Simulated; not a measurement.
**Mg15InO16: frames of a relaxation, In_Mg, charge +0, atoms relaxed at the host's cell**

All numbers are calculated (PBEsol, collinear spin, no spin-orbit coupling; PAW set soft_2, 420 eV, k-mesh 2×2×2 shifted by half a step), not measured.

Positions in Å and forces in eV/Å; free energies count from the last frame.

```
32
Lattice="4.214 4.214 4.214 -4.214 -4.214 4.214 4.214 -4.214 -4.214" Properties=species:S:1:pos:R:3:forces:R:3 pbc="T T T" step=1 dE=0.701eV
In    2.107    2.107    4.214    0.000    0.000    0.000
Mg    0.000    0.000    0.000    0.362    0.362    0.000
Mg    4.214   -2.107    2.107   -0.362    0.000    0.362
Mg    2.107   -4.214   -2.107    0.000    0.362    0.362
Mg    4.214   -2.107   -2.107   -0.362    0.000   -0.362
Mg   -2.107   -2.107    4.214    0.000    0.000    0.000
Mg    0.000    0.000    4.214   -0.362   -0.362    0.000
Mg    4.214    2.107    2.107    0.362    0.000   -0.362
Mg    2.107   -2.107    4.214    0.000    0.000    0.000
Mg    0.000   -4.214    0.000    0.362   -0.362    0.000
Mg    2.107   -2.107    0.000    0.000    0.000    0.000
Mg    4.214    0.000    0.000   -0.362    0.362    0.000
Mg    2.107   -4.214    2.107    0.000    0.362   -0.362
Mg   -2.107   -4.214    2.107    0.000   -0.362    0.362
Mg    0.000   -2.107    2.107    0.362    0.000    0.362
Mg    2.107    0.000    2.107    0.000   -0.362   -0.362
O     4.214   -2.107    0.000   -1.577    0.000    0.000
O     6.321    0.000    0.000    0.000    1.577    0.000
O     2.107   -2.107    2.107    0.000    0.000    0.000
O     4.214    0.000    2.107    0.000    0.000    0.000
O     2.107   -2.107   -2.107    0.000    0.000    0.000
O     0.000   -6.321    0.000    0.000    0.000    0.000
O     2.107   -4.214    0.000    0.000    0.000    0.000
O     2.107    2.107    2.107    0.000    0.000   -1.577
O     0.000   -2.107    4.214    0.000    0.000    0.000
O     2.107    0.000    4.214    0.000   -1.577    0.000
O     0.000   -2.107    0.000    1.577    0.000    0.000
O     2.107    0.000    0.000    0.000    0.000    0.000
O     0.000   -4.214    2.107    0.000    0.000    0.000
O     0.000    0.000    6.321    0.000    0.000    0.000
O    -2.107   -2.107    2.107    0.000    0.000    1.577
O     0.000    0.000    2.107    0.000    0.000    0.000
```

```
32
Lattice="4.214 4.214 4.214 -4.214 -4.214 4.214 4.214 -4.214 -4.214" Properties=species:S:1:pos:R:3:forces:R:3 pbc="T T T" step=2 dE=0.241eV
In    2.107    2.107    4.214    0.000    0.000    0.000
Mg    0.012    0.012    0.000    0.167    0.167    0.000
Mg    4.202   -2.107    2.119   -0.167    0.000    0.167
Mg    2.107   -4.202   -2.095    0.000    0.167    0.167
Mg    4.202   -2.107   -2.119   -0.167    0.000   -0.167
Mg   -2.107   -2.107    4.214    0.000    0.000    0.000
Mg   -0.012   -0.012    4.214   -0.167   -0.167    0.000
Mg    4.226    2.107    2.095    0.167    0.000   -0.167
Mg    2.107   -2.107    4.214    0.000    0.000    0.000
Mg    0.012   -4.226    0.000    0.167   -0.167    0.000
Mg    2.107   -2.107    0.000    0.000    0.000    0.000
Mg    4.202    0.012    0.000   -0.167    0.167    0.000
Mg    2.107   -4.202    2.095    0.000    0.167   -0.167
Mg   -2.107   -4.226    2.119    0.000   -0.167    0.167
Mg    0.012   -2.107    2.119    0.167    0.000    0.167
Mg    2.107   -0.012    2.095    0.000   -0.167   -0.167
O     4.164   -2.107    0.000   -0.970    0.000    0.000
O     6.321    0.050    0.000    0.000    0.970    0.000
O     2.107   -2.107    2.107    0.000    0.000    0.000
O     4.214    0.000    2.107    0.000    0.000    0.000
O     2.107   -2.107   -2.107    0.000    0.000    0.000
O     0.000   -6.321    0.000    0.000    0.000    0.000
O     2.107   -4.214    0.000    0.000    0.000    0.000
O     2.107    2.107    2.057    0.000    0.000   -0.970
O     0.000   -2.107    4.214    0.000    0.000    0.000
O     2.107   -0.050    4.214    0.000   -0.970    0.000
O     0.050   -2.107    0.000    0.970    0.000    0.000
O     2.107    0.000    0.000    0.000    0.000    0.000
O     0.000   -4.214    2.107    0.000    0.000    0.000
O     0.000    0.000    6.321    0.000    0.000    0.000
O    -2.107   -2.107    2.157    0.000    0.000    0.970
O     0.000    0.000    2.107    0.000    0.000    0.000
```

```
32
Lattice="4.214 4.214 4.214 -4.214 -4.214 4.214 4.214 -4.214 -4.214" Properties=species:S:1:pos:R:3:forces:R:3 pbc="T T T" step=5 dE=0.000eV
In    2.107    2.107    4.214    0.000    0.000    0.000
Mg    0.025    0.025    0.000   -0.002   -0.002    0.000
Mg    4.189   -2.107    2.132    0.002    0.000   -0.002
Mg    2.107   -4.189   -2.082    0.000   -0.002   -0.002
Mg    4.189   -2.107   -2.132    0.002    0.000    0.002
Mg   -2.107   -2.107    4.214    0.000    0.000    0.000
Mg   -0.025   -0.025    4.214    0.002    0.002    0.000
Mg    4.239    2.107    2.082   -0.002    0.000    0.002
Mg    2.107   -2.107    4.214    0.000    0.000    0.000
Mg    0.025   -4.239    0.000   -0.002    0.002    0.000
Mg    2.107   -2.107    0.000    0.000    0.000    0.000
Mg    4.189    0.025    0.000    0.002   -0.002    0.000
Mg    2.107   -4.189    2.082    0.000   -0.002    0.002
Mg   -2.107   -4.239    2.132    0.000    0.002   -0.002
Mg    0.025   -2.107    2.132   -0.002    0.000   -0.002
Mg    2.107   -0.025    2.082    0.000    0.002    0.002
O     4.093   -2.107    0.000   -0.007    0.000    0.000
O     6.321    0.121    0.000    0.000    0.007    0.000
O     2.107   -2.107    2.107    0.000    0.000    0.000
O     4.214    0.000    2.107    0.000    0.000    0.000
O     2.107   -2.107   -2.107    0.000    0.000    0.000
O     0.000   -6.321    0.000    0.000    0.000    0.000
O     2.107   -4.214    0.000    0.000    0.000    0.000
O     2.107    2.107    1.986    0.000    0.000   -0.007
O     0.000   -2.107    4.214    0.000    0.000    0.000
O     2.107   -0.121    4.214    0.000   -0.007    0.000
O     0.121   -2.107    0.000    0.007    0.000    0.000
O     2.107    0.000    0.000    0.000    0.000    0.000
O     0.000   -4.214    2.107    0.000    0.000    0.000
O     0.000    0.000    6.321    0.000    0.000    0.000
O    -2.107   -2.107    2.228    0.000    0.000    0.007
O     0.000    0.000    2.107    0.000    0.000    0.000
```

Caveats: a carrier lies in a band of the host or at its edge, so the energy may hold band filling.

Run times: 5 timed runs behind this needed 0.76 to 24 s of wall time each (median 2.5 s), on 8 threads of Arm Neoverse V1. Of these: PBEsol cell relaxation (2 atoms), 2 s; PBEsol single point (32 atoms), 2.5 s; PBEsol phonon run, 5.1 s; PBEsol relaxation (32 atoms), 24 s. Launch command: `dft run input.yaml --threads 8 --pin off --max-ram 16384MiB --backend cpu --events-out ev --progress --plain --runs-dir out`. Each time covers all that its run computed. The machines were shared, and the program was a development build.
